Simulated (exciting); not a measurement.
The system is MgAu.

```
CELL_PARAMETERS angstrom
3.25900 0.00000 0.00000
0.00000 3.25900 0.00000
0.00000 0.00000 3.25900
ATOMIC_POSITIONS crystal
Au 0.00000 0.00000 0.00000
Mg 0.50000 0.50000 0.50000
```

| Quantity | Value |
| --- | --- |
| Program | exciting sodium |
| Task | single point |
| Functional | PBEsol |
| Potentials or basis | all-electron LAPW+lo, shipped species files, valence relativity iora* |
| rgkmax | 7.8 |
| k mesh | 8 × 8 × 8 |
| Occupations | fermi-dirac, width 0.05 eV |
| Spin | no spin polarisation |
| gmaxvr (cutoff of density and potential) | 14 1/bohr |
| lmaxapw (and lmaxmat) | 10 |
| lmaxvr | 8 |
| nempty | 14 |
| Valence relativity | iora* |
| epsengy | 1e-05 Ha |
| epspot | 1e-05 Ha |
| maxscl | 60 |
| Muffin-tin radii | Au 2.3, Mg 2.0 bohr |

On this cell: largest force zero by symmetry; band gap on the k mesh none (metal or under the smearing width).

The same run follows on a disturbed copy (atoms moved at random, drawn with an rms of 0.05 Å):

```xyz
2
Lattice="3.2590 0.0000 0.0000 0.0000 3.2590 0.0000 0.0000 0.0000 3.2590" Properties=species:S:1:pos:R:3 pbc="T T T"
Au    0.0715    0.0722   -0.0322
Mg    1.6048    1.6804    1.6300
```

Q: What changes?

A: The energy (extrapolated to zero smearing) moves by -2.5 meV/atom; largest force 0.353 eV/Å; band gap on the k mesh none (metal or under the smearing width).

Forces on the atoms (eV/Å):
```
Au  -0.326 -0.074  0.114
Mg   0.326  0.074 -0.114
```

The energy falls, though the first cell shows no forces: that form is unstable against this distortion, unless noise or another electronic state is at work.

Caveats: the free energy is that total less TS from the occupations; the basis of Au and Ba changes in steps between geometries, so energy differences can be off by several meV.

Run times: of two timed runs behind this (PBEsol single point; inputs of 2 atoms), the shorter took 1.8 min of wall time and the longer 16 min, on one thread of Arm Neoverse V2. Launch command: `OMP_NUM_THREADS=1 exciting_smp`. The hosts were shared with other jobs.
